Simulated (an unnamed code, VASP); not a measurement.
## Cross-check of Sn24HO48 (start site: H_i (bond centre, by O)) between VASP and the unnamed code

One calculation is typed for both programs; each brings its own data sets. How far apart do they land? The cell is taken from a series of runs on this material, whose earlier steps may have relaxed, scaled, displaced or heated it; both programs get it as it stands.

Method: plane waves, with VASP 6.6.1 beside it; r2SCAN, in the unnamed code.

**1. The structure**

The cell holds 73 atoms: 24 Sn, 48 O and 1 H. Its edges and angles: a = 9.516 Å, b = 9.516 Å, c = 9.602 Å, α = 90.0°, β = 90.0°, γ = 90.0°. It derives from SnO2 (SnO2 (P4_2/mnm)). Nearest the centre at fractional (0.326, 0.674, 0.500): O42 at 0.99 Å, Sn9 at 1.19 Å, H73 at 1.49 Å, O44 at 2.29 Å, O48 at 2.30 Å, O43 at 2.30 Å, O47 at 2.30 Å, Sn22 at 2.93 Å.

Coordinates:

```
Sn O H
1.0
     9.51550    0.00000    0.00000
     0.00000    9.51550    0.00000
     0.00000    0.00000    9.60204
Sn O H
24 48 1
Direct
  0.24831 0.25064 0.16670
  0.00066 0.99769 0.00032
  0.24797 0.24944 0.50034
  0.99595 0.00395 0.33192
  0.24830 0.25063 0.83401
  0.99595 0.00395 0.66871
  0.24820 0.74921 0.16735
  0.99734 0.50005 0.00029
  0.23309 0.75737 0.50029
  0.99771 0.49758 0.33313
  0.24823 0.74922 0.83328
  0.99770 0.49759 0.66746
  0.74896 0.24746 0.16585
  0.49727 0.99937 0.00033
  0.74718 0.24914 0.50027
  0.49686 0.99915 0.33340
  0.74898 0.24747 0.83472
  0.49683 0.99919 0.66725
  0.74803 0.75001 0.16668
  0.49687 0.50167 0.00030
  0.75519 0.75117 0.50030
  0.50509 0.49361 0.32770
  0.74802 0.75003 0.83387
  0.50502 0.49351 0.67291
  0.09454 0.40163 0.16675
  0.40157 0.09874 0.16738
  0.15246 0.15121 0.00010
  0.34442 0.34940 0.00060
  0.09383 0.40036 0.50032
  0.40246 0.09849 0.50033
  0.15209 0.15264 0.33316
  0.34395 0.35269 0.33592
  0.09456 0.40166 0.83386
  0.40154 0.09875 0.83332
  0.15210 0.15263 0.66702
  0.34400 0.35251 0.66540
  0.09450 0.90116 0.16865
  0.40351 0.59812 0.16895
  0.15241 0.65083 0.00004
  0.34429 0.84721 0.00061
  0.08688 0.90642 0.50034
  0.41587 0.61985 0.50024
  0.15281 0.64900 0.33472
  0.34105 0.84848 0.33621
  0.09453 0.90120 0.83200
  0.40348 0.59808 0.83167
  0.15280 0.64899 0.66536
  0.34111 0.84845 0.66497
  0.59606 0.39882 0.16260
  0.90238 0.09803 0.16503
  0.65225 0.14896 0.00003
  0.84539 0.34694 0.00053
  0.59197 0.40162 0.50027
  0.90055 0.09984 0.50032
  0.65122 0.15035 0.33359
  0.84194 0.34828 0.33365
  0.59604 0.39879 0.83797
  0.90239 0.09805 0.83559
  0.65115 0.15042 0.66644
  0.84199 0.34821 0.66743
  0.59267 0.90009 0.16752
  0.90170 0.59808 0.16763
  0.65160 0.65146 0.99999
  0.84489 0.84799 0.00055
  0.58723 0.89069 0.50033
  0.90465 0.59821 0.50028
  0.65288 0.65035 0.33497
  0.84405 0.85033 0.33294
  0.59266 0.90013 0.83309
  0.90165 0.59807 0.83293
  0.65281 0.65040 0.66493
  0.84406 0.85031 0.66818
  0.48099 0.70036 0.50057
```

**2. The unnamed code: single point, r2SCAN**

The unnamed code runs on its PAW soft_1 files.

With cell and atoms fixed, the geometry can't cause a difference; cores, projectors, grids and the points listed under the comparison can.

The input, input.yaml:

```yaml
crystal:
  checkpoint: "../qm1.relax.run"
  host: checkpoint
basis:
  ecutwfc: 500
  xc_grid: 2
hamiltonian:
  xc: r2scan
  pseudopotentials: { kind: paw, paw: { folder: soft_1 } }
kpoints:
  mp_grid: { grid: [2, 2, 2], shift: [0.5, 0.5, 0.5] }
scf:
  occupations: { method: fermi_dirac, width: 0.01 }
  max_iter: 60
output:
  forces: true
  eigenvalues: true
  charged_corrections: { defect_position: [0.326493, 0.673507, 0.5] }
checkpoint:
  read: "../qm1.relax.run"
  write: "../qm1.point_neutral.run"
  compress: false
  write_wavefunctions: false
  write_every: 100000
magnetization:
  spin_polarized: true
  initial_magnetization: 1
  spin_locking: { lock_magnetization: hard }
```

Run with:

```console
$ dft run input.yaml --threads 8 --pin off --max-ram 15073MiB --backend cpu --events-out ev --progress --plain --runs-dir out
```

Numbers of over 12 decimals in the logs are rounded to 6 here.

What it wrote:

```text
Warning: This run holds its total moment fixed (magnetization.spin_locking.lock_magnetization: hard) and mixes its density by anderson or broyden (scf.mixing.algorithm, typed or taken by auto). Slabs with a fixed moment have converged under broyden above another state at the same moment, at the default mixing steps and at smaller ones, and under scf.lower_state_search: standard, light or off a state that such a mixer [...]
checkpoint.read: neither the saved density nor the saved orbitals are used: the state is of another total charge, and does not settle where this run's electrons and spins go. The run starts from its atoms. Which states do: the manual's quickstart, A charge series.
crystal.checkpoint: the structure is that of <dir>, a `relax` run, at its step 14: its result, under r2scan at a charge of -1 e; 73 atoms read, 0 with a starting moment; this deck's charge is 0 e; no density is read with it (checkpoint.read); crystal.structure_sha256 for this input is
Engine: dft, aarch64-unknown-linux-gnu
Pseudopotentials: kind: paw
Pseudopotential: Sn, paw, valence charge 14, recommended cutoff 500 eV (meta_gga), soft_1/Sn.paw
Pseudopotential: O, paw, valence charge 6, recommended cutoff 500 eV (meta_gga), soft_1/O.paw
Pseudopotential: H, paw, valence charge 1, recommended cutoff 500 eV (meta_gga), soft_1/H.paw
Functional definition: r2SCAN
  parameter k0 = 0.174
  parameter k1 = 0.065
  parameter a1 = 4.9479
  exchange = r2scan_x(k0 = k0, k1 = k1, a1 = a1)
  correlation = r2scan_c
Crystal: 73 atoms, lattice volume = 869.415 Å³
Basis set: ecut = 500 eV, 22119 PW (Γ), exchange–correlation on 144×144×144 points (8 copies of the dense FFT grid, shifted against one another)
Bands: 386, of which v1, the nominal top of the filled ones, is band 313 counted from 1 (312 counted from 0)
Symmetry: 1 space group operations
Space group: P1 (ITA 1), of the structure as read, at distance tolerance 9.5e-5 Å
Magnetic group: BNS 1.1 (UNI 1), of the structure as read, at distance tolerance 9.5e-5 Å
k-points: 4 of 8 (time reversal used)
Non-local potential: Sn, projectors of the file, l = 0: 2, l = 1: 2, l = 2: 2, l = 3: 1
Non-local potential: O, projectors of the file, l = 0: 2, l = 1: 2, l = 2: 1
Non-local potential: H, projectors of the file, l = 0: 2, l = 1: 1
PAW form: soft (Blöchl's): semilocal exchange-correlation on the pseudo side does not see the compensation charge
PAW frozen core: Sn, regenerated for the run's functional (the file was generated under x = pbe(κ = 0.804, μ = 0.219515), c = pbe(β = 0.066725))
PAW frozen core: O, regenerated for the run's functional (the file was generated under x = pbe(κ = 0.804, μ = 0.219515), c = pbe(β = 0.066725))
PAW one-centre angular grid: Sn, 590 points (default); XC on 160 Gauss nodes
PAW one-centre angular grid: O, 302 points (default); XC on 160 Gauss nodes
PAW one-centre angular grid: H, 302 points (default); XC on 160 Gauss nodes
Initial density: superposition of atomic densities (chi_scale 0.1, normalization cell, long waves kept (reshape's long-wave potential 0.03 eV rms))
Starting moments: Σ|m| = 1 μB on 73 of 73 sites
Initial wavefunctions: pseudopotential atomic-orbital guess
Functional: x = r2scan, c = r2scan; τ floored in thin density (d = 2e-4 eV/Å³)
SCF iter   1: F=—  HF=-172249.101835 eV  |F-HF|=—  |Δ(HF+E_count)|=         —  Δρ=4.22e-2 (↑4.12e-2 ↓4.22e-2)  dr2=4.88e1  dr2_τ=1.56e0  dr2_m=4.11e-3  M=1.000 μB ∫|m|=1.015 μB  β_m=1.20  ethr=3.10e-3  ⟨swp⟩=5.0  Hψ=11147  notcnv=0  defer=384
preconditioner: auto → Resta (q_TF=auto, 2.582 Å⁻¹)  ε∞=3.2  [insulator: Δε(μ)=1.506 eV  Ē_g=21.230 eV  σ=0.010 eV  W_gap=1.00  n_scr=250 (ndim 8)  ℏωp=31.5 eV  f_vac=0.000  D(μ)=0.00/eV (n_scr^D=0)  ε∞_Penn≈3.2]
spin=Collinear: Resta preconditioning applied to the charge; magnetization (m = ρ↑ − ρ↓) channel mixes plain (no charge-response kernel on spin).
SCF iter   2: F=—  HF=-172245.098836 eV  |F-HF|=—  |Δ(HF+E_count)|=    4.00e0  Δρ=2.70e-2 (↑2.70e-2 ↓2.69e-2)  dr2=1.82e1  dr2_τ=1.31e-1  dr2_m=6.92e-5  M=1.000 μB ∫|m|=1.043 μB  β_m=1.20  ethr=3.10e-3  ⟨swp⟩=3.0  Hψ=5850  notcnv=0  defer=556  κ⁻¹=1.0e0(r=1)
SCF iter   3: F=—  HF=-172245.442581 eV  |F-HF|=—  |Δ(HF+E_count)|=   3.44e-1  Δρ=1.37e-2 (↑1.36e-2 ↓1.37e-2)  dr2=3.31e0  dr2_τ=4.62e-2  dr2_m=1.39e-4  M=1.000 μB ∫|m|=1.051 μB  β_m=1.20  ethr=2.91e-3  ⟨swp⟩=2.8  Hψ=4666  notcnv=0  defer=556  κ⁻¹=8.4e-2(r=2)
[...]
k-point 2 ↑: bands = [... 309 lower, 8.4601, 8.4873, 8.7862, 11.7589, 13.2816, 13.3417, 13.4988, 14.0115, ... 69 higher]
  k-point 3 ↓: bands = [... 309 lower, 8.4781, 8.5053, 8.8047, 11.8076, 13.3315, 13.3852, 13.5445, 14.0586, ... 69 higher]
```

Elapsed: 6.1 min, on 8 threads of Arm Neoverse N1, shared host; peak memory 11 GiB.

In the SCF lines HF is the Harris–Foulkes energy and dr2 the Hartree energy of the density residual, in eV; the loop may stop once dr2 is under the threshold and the program's other checks hold. Hψ counts applications of the Hamiltonian.

**3. VASP: single point, r2SCAN**

The same cell, functional, mesh and smearing now go to VASP, with its own data sets.

Lines of VASP's logs that name or quote its potential files are left out.

The input, INCAR:

```
SYSTEM = Sn24HO48
PREC = Accurate
ENCUT = 580
EDIFF = 1E-06
NELM = 200
ISMEAR = -1
SIGMA = 0.01
LREAL = Auto
ALGO = Normal
METAGGA = R2SCAN
LASPH = .TRUE.
NBANDS = 363
ISPIN = 2
MAGMOM = 0.01 0.01 0.01 0.01 0.01 0.01 0.01 0.01 0.01 0.01 0.01 0.01 0.01 0.01 0.01 0.01 0.01 0.01 0.01 0.01 0.01 0.01 0.01 0.01 0.01 0.01 0.01 0.01 0.01 0.01 0.01 0.01 0.01 0.01 0.01 0.01 0.01 0.01 0.01 0.01 0.01 0 0.01 0.01 0.01 0.01 0.01 0.01 0.01 0.01 0.01 0.01 0.01 0.01 0.01 0.01 0.01 0.01 0.01 0.01 0.01 0.01 0.01 0.01 0.01 0.01 0.01 0.01 0.01 0.01 0.01 0.01 0
LORBIT = 11
LWAVE = .FALSE.
LCHARG = .FALSE.
ISIF = 2
ISYM = 0
NUPDOWN = 1
GGA_COMPAT = .FALSE.
LMIXTAU = .TRUE.
```

The input, POSCAR:

```
Sn24HO48
1.0
    9.5155030731      0.0000000000      0.0000000000
    0.0000000000      9.5155030731      0.0000000000
    0.0000000000      0.0000000000      9.6020443945
Sn O H
24 48 1
Direct
    0.2483149640      0.2506369926      0.1667044404
    0.0006578599      0.9976919463      0.0003182971
    0.2479661002      0.2494409072      0.5003385837
    0.9959485027      0.0039487976      0.3319211926
    0.2482988896      0.2506320633      0.8340097460
    0.9959525044      0.0039451118      0.6687118827
    0.2481983884      0.7492094385      0.1673467268
    0.9973401073      0.5000473956      0.0002937493
    0.2330930679      0.7573720836      0.5002895393
    0.9977146925      0.4975801144      0.3331288625
    0.2482302704      0.7492226207      0.8332821887
    0.9976969402      0.4975880071      0.6674624879
    0.7489583149      0.2474551076      0.1658465809
    0.4972675486      0.9993725453      0.0003276970
    0.7471834830      0.2491420006      0.5002748777
    0.4968551508      0.9991547880      0.3333977001
    0.7489812833      0.2474666150      0.8347195875
    0.4968264457      0.9991870726      0.6672498836
    0.7480297411      0.7500106107      0.1666791074
    0.4968736472      0.5016698220      0.0003007619
    0.7551883564      0.7511716743      0.5003023429
    0.5050879522      0.4936055143      0.3276996898
    0.7480209550      0.7500302937      0.8338746327
    0.5050190902      0.4935053364      0.6729062677
    0.0945441391      0.4016345189      0.1667519235
    0.4015740204      0.0987427664      0.1673830126
    0.1524569936      0.1512065311      0.0001040790
    0.3444198736      0.3493971466      0.0005977678
    0.0938291229      0.4003563639      0.5003161707
    0.4024603781      0.0984892975      0.5003283482
    0.1520930745      0.1526351192      0.3331593379
    0.3439522525      0.3526868337      0.3359175262
    0.0945609265      0.4016621562      0.8338619227
    0.4015374126      0.0987468147      0.8333167787
    0.1521016948      0.1526257914      0.6670179964
    0.3440009766      0.3525094071      0.6653988194
    0.0945029858      0.9011610875      0.1686459021
    0.4035124366      0.5981152586      0.1689466209
    0.1524052153      0.6508252066      0.0000350183
    0.3442898652      0.8472136414      0.0006088579
    0.0868833087      0.9064216566      0.5003372283
    0.4158712450      0.6198549042      0.5002424330
    0.1528067706      0.6490006098      0.3347221434
    0.3410458598      0.8484810676      0.3362130605
    0.0945324692      0.9012042761      0.8320045502
    0.4034789153      0.5980796096      0.8316691208
    0.1527987013      0.6489923003      0.6653609779
    0.3411100532      0.8484452227      0.6649658470
    0.5960554353      0.3988155432      0.1625974505
    0.9023847427      0.0980311526      0.1650319963
    0.6522549399      0.1489569635      0.0000336383
    0.8453940147      0.3469403389      0.0005328705
    0.5919653993      0.4016150835      0.5002683933
    0.9005527082      0.0998397633      0.5003206322
    0.6512235719      0.1503534223      0.3335890580
    0.8419361789      0.3482792562      0.3336450150
    0.5960449661      0.3987900286      0.8379694600
    0.9023930012      0.0980452521      0.8355892923
    0.6511545791      0.1504188103      0.6664385860
    0.8419939046      0.3482140888      0.6674294004
    0.5926656992      0.9000910233      0.1675153368
    0.9016958274      0.5980823042      0.1676313308
    0.6515957763      0.6514599914      0.9999880085
    0.8448870062      0.8479867542      0.0005529739
    0.5872285372      0.8906913238      0.5003302577
    0.9046509195      0.5982147201      0.5002774127
    0.6528823943      0.6503516636      0.3349740473
    0.8440506113      0.8503302384      0.3329429448
    0.5926641855      0.9001290675      0.8330944007
    0.9016500613      0.5980652698      0.8329303023
    0.6528121920      0.6503999879      0.6649300451
    0.8440619660      0.8503083480      0.6681755348
    0.4809856440      0.7003641314      0.5005696203
```

The input, KPOINTS:

```
Points of the shifted mesh
8
Reciprocal
 0.2500000000  0.2500000000  0.2500000000 1
 0.2500000000  0.2500000000  0.7500000000 1
 0.2500000000  0.7500000000  0.2500000000 1
 0.2500000000  0.7500000000  0.7500000000 1
 0.7500000000  0.2500000000  0.2500000000 1
 0.7500000000  0.2500000000  0.7500000000 1
 0.7500000000  0.7500000000  0.2500000000 1
 0.7500000000  0.7500000000  0.7500000000 1
```

Potentials, in the order of the species: Sn_d, O and H (PBE family, release 64).

Run with:

```console
$ export OMP_NUM_THREADS=3
$ mpirun -np 1 vasp_std
```

What it wrote:

```text
[banner, memory and clock lines left out]
running    1 mpi-ranks, on    1 nodes
[...]
Offloading initialized ...    1 GPUs detected
[...]
|                                                                             |
|               ----> ADVICE to this user running VASP <----                  |
|                                                                             |
|     You enforced a specific xc type in the INCAR file but a different       |
|     [... a line on the potential file left out ...]
|     I HOPE YOU KNOW WHAT YOU ARE DOING!                                     |
|                                                                             |

 LDA part: xc-table for (None), standard interpolation
 POSCAR, INCAR and KPOINTS ok, starting setup
[...]
entering main loop
       N       E                     dE             d eps       ncg     rms          rms(c)
DAV:   1     0.145934829808E+05    0.14593E+05   -0.25313E+05 11624   0.299E+03
DAV:   2     0.272864695216E+04   -0.11865E+05   -0.11401E+05 11616   0.953E+02
DAV:   3    -0.733459778217E+03   -0.34621E+04   -0.32846E+04 12083   0.381E+02
DAV:   4    -0.121696860445E+04   -0.48351E+03   -0.47241E+03 13406   0.148E+02
[...]
DAV:  17    -0.101821789587E+04   -0.48308E-05   -0.98295E-06 13856   0.141E-02    0.537E-03
DAV:  18    -0.101821789450E+04    0.13719E-05   -0.24032E-06  8048   0.851E-03    0.168E-03
DAV:  19    -0.101821789412E+04    0.37622E-06   -0.13463E-06  7464   0.351E-03
   1 F= -.10182179E+04 E0= -.10182179E+04  d E =-.605621E-12  mag=     1.0000
```

OUTCAR, selected parts (step 3):

```text
  FREE ENERGIE OF THE ION-ELECTRON SYSTEM (eV)
  ---------------------------------------------------
  free  energy   TOTEN  =     -1018.2178941188 eV

  energy  without entropy=    -1018.2178941188  energy(sigma->0) =    -1018.21789412

 magnetization (x)
# of ion       s       p       d       tot
------------------------------------------
    1        0.019   0.001   0.000   0.020
    2        0.017   0.001   0.000   0.018
    3        0.019   0.001  -0.000   0.021
    4        0.018   0.001   0.000   0.019
    5        0.019   0.001  -0.000   0.020
    6        0.018   0.001   0.000   0.019
    7        0.020   0.001   0.000   0.021
    8        0.018   0.001   0.000   0.019
    9        0.021   0.001   0.000   0.022
   10        0.018   0.001   0.000   0.019
   11        0.020   0.001   0.000   0.021
   12        0.018   0.001   0.000   0.019
   13        0.017   0.001   0.000   0.018
[...]
--------------------------------------------------
tot          0.663   0.216   0.000   0.879
```

The gap is read on the k-mesh alone, so it is an upper bound where the band edges lie off the mesh. The PAW data sets were made with PBE, which is usual practice but a small mismatch for other functionals.

**4. Side by side**

Known differences besides the potentials themselves: VASP starts from the moments at which the unnamed code ended; VASP keeps PBE cores, the unnamed code makes them for the functional; the cutoff is 500 eV in the unnamed code and 580 eV in VASP (PREC = Accurate, projectors in real space). Total energies have different zeros and are not compared.

Compared:

```csv
quantity,unnamed code,VASP,difference
"total moment, fixed by the input (μB)",1.00,1.00,0.00
```

Forces on 8 of the 73 atoms, those with the largest forces and the largest differences (eV/Å; atoms numbered as in POSCAR):

```csv
atom,"unnamed code x, y, z","VASP x, y, z"
O31,"0.060, 0.059, 0.034","0.044, 0.040, 0.035"
O35,"0.058, 0.058, 0.028","0.042, 0.038, 0.029"
O42,"0.041, -0.038, 0.010","-0.024, -0.122, 0.009"
O43,"0.048, 0.058, 0.040","0.031, 0.027, 0.032"
O57,"-0.039, 0.043, -0.022","-0.010, 0.011, 0.000"
O68,"-0.059, -0.064, -0.023","-0.045, -0.044, -0.030"
O72,"-0.058, -0.064, -0.043","-0.044, -0.044, -0.037"
H73,"0.000, 0.002, -0.004","0.097, 0.125, -0.003"
```

The forces differ by 19 meV/Å r.m.s., which is 83.1 % of the r.m.s. force of 0.023 eV/Å (both taken over all components).

**5. Summary of results**

```
r.m.s. force difference (single point, r2SCAN) : 19 meV/Å
```

In words: The r.m.s. force difference is 19 meV/Å (single point, r2SCAN), beyond the 12 meV/Å picked in this series as the mark of a large difference. What causes the difference of the single point, r2SCAN pair stays open here. Such differences can come from data sets, numerical settings and the points named under the comparisons, not from the functional's error against experiment.

[Lines on the potential files, build, host, timing and source positions are cut from VASP's logs without a mark.]

[Logs are printed without paths, hosts, clocks, repeated set-up lines and the standing remarks that a program may print on its own settings, such as how far it seeks lower states.]

[Hosts, paths, dates, database ids (printed as entryN), source tags and the programs' standing remarks are cut or masked in the printed files.]

[VASP runs that did not converge can be left out without a line of their own.]
